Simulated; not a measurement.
CoTe2 under strain

Theory: DFT PBE, scalar-relativistic, plane waves, PAW. Run with 420 eV cutoff, 12×12×8 k-mesh, Gaussian smearing of 0.10 eV, no spin polarisation.

Reference structure (relaxed):

```
Co Te
1.0
     3.78275    0.00000    0.00000
    -1.89137    3.27596    0.00000
     0.00000    0.00000    5.60948
Co Te
1 2
Direct
  0.00000 0.00000 0.00000
  0.66667 0.33333 0.76389
  0.33333 0.66667 0.23611
```

Deformation: biaxial strain in the a-b plane, with the length and tilt of c and the atoms relaxed, all within the symmetry that the strain leaves. Energies are extrapolated to zero smearing. Stress is positive in compression, on the Cartesian axes of the cell above.

A cell with an odd number of electrons and no spin polarisation is a metal by construction and may be lower with spin.

Strains computed: -6.0, -4.0, -2.0, +2.0, +4.0, +6.0 %.

Question: At which strain does the energy stand 67.8 meV/atom over the relaxed crystal with σxx = 6.62, σyy = 6.62, σzz = 0.00 GPa?

Answer: -6.0 %.

Wall-clock times with 3 atoms in the input, where recorded: PBE single point, 11 s; PBE cell relaxation (6 runs), 54 s to 1.7 min each. They ran on one thread (processor not recorded). Each time covers all that its run computed. The program was a development build.
